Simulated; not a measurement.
## Ba₄Ta₂O₉: gradients before and after relaxing the atoms

Start: a COD entry, taken as it stands.

Space group P6_3/m (No. 176); a = 6.1885, c = 16.1277 Å, γ = 120.00°.

| site | Wyckoff | site symmetry | x | y | z |
| --- | --- | --- | --- | --- | --- |
| Ba1 | 2a | -6.. | 0.0000 | 0.0000 | 0.2500 |
| Ba3 | 4f | 3.. | 0.3333 | 0.6667 | 0.1193 |
| Ba7 | 2b | -3.. | 0.0000 | 0.0000 | 0.0000 |
| Ta | 4f | 3.. | 0.3333 | 0.6667 | 0.8426 |
| O13 | 6h | m.. | 0.5433 | 0.0459 | 0.2500 |
| O19 | 12i | 1 | 0.7831 | 0.6389 | 0.1045 |

One atom of each set is listed.

All values are calculated (DFT, PBE, plane waves and PAW, scalar-relativistic, 420 eV cutoff, Γ-centred 4×4×2 k-points, Fermi–Dirac smearing 0.02 eV), not measured.

The largest force at the start is 1.7 eV/Å. Relaxing the ions at fixed cell moves them by 0.271 Å at most (atom 19, O) and 0.217 Å rms. End positions:

Ba1 (0.0000, 0.0000, 0.2500)
Ba3 (0.3333, 0.6667, 0.1311)
Ba7 (0.0000, 0.0000, 0.0000)
Ta (0.3333, 0.6667, 0.8427)
O13 (0.5856, 0.0496, 0.2500)
O19 (0.7389, 0.6383, 0.1048)

| site | moved (Å) | first shell before | first shell after | V_zz before (10²¹ V/m²) | η before |
| --- | --- | --- | --- | --- | --- |
| Ba1 | 0.000 | 12 O at 2.98–3.23 Å | 12 O at 2.73–3.48 Å | 2.93 | 0.00 |
| Ba3 | 0.190 | 9 O at 2.88–3.33 Å | 6 O at 2.64–2.83 Å | 8.79 | 0.00 |
| Ba7 | 0.000 | 6 O at 2.58 Å | 6 O at 2.62 Å | -16.89 | 0.00 |
| Ta | 0.001 | 6 O at 1.86–2.15 Å | 6 O at 1.91–2.16 Å | 15.34 | 0.00 |
| O13 | 0.251 | 2 Ta at 2.15 Å, angle 88° | 2 Ta at 2.16 Å, angle 87° | -2.51 | 0.98 |
| O19 | 0.271 | 1 Ta at 1.86 Å | 1 Ta at 1.91 Å | -2.57 | 0.44 |

Problem. How do the gradients change?

Solution. 

```csv
site,V_zz after,η after,change of V_zz
Ba1,7.82,0.00,+4.89
Ba3,15.75,0.00,+6.96
Ba7,-11.56,0.00,+5.33
Ta,17.72,0.00,+2.38
O13,3.01,0.96,–
O19,-1.21,0.83,+1.36
```

The largest change of V_zz along a kept axis is on Ba3, from 8.79 to 15.75. In per cent, |V_zz| changes by -32 to +167 on Ba, +16 on Ta, -53 on O (all sites that start above 0.5, bar those whose gradient vanishes or changes sign or whose main axis turns by over 40°). Where |V_zz| stays above 0.1 and the axes keep their order, η moves most on O19, from 0.44 to 0.83. On O13 the largest principal value lies along another axis in the second run, so the two V_zz can't be compared directly.

Without spin–orbit coupling the gradients at and beside Ta can be off by some per cent, at some sites by more. With these PAW files V_zz is typically within 2 to 3 % of all-electron values, but misses above 10 % occur on Ta.

Run times: of two timed runs behind this (inputs of 30 atoms), the shorter took 60 s of wall time and the longer 4.7 min, on one thread of Intel Xeon Platinum 8259CL (Skylake/Cascade Lake). Launch command: `dft run input.yaml --threads 1 --pin off --max-ram 3072MiB --backend cpu --events-out ev --progress --plain --runs-dir out`. The hosts were shared, so the times are rough. The program was a development build.
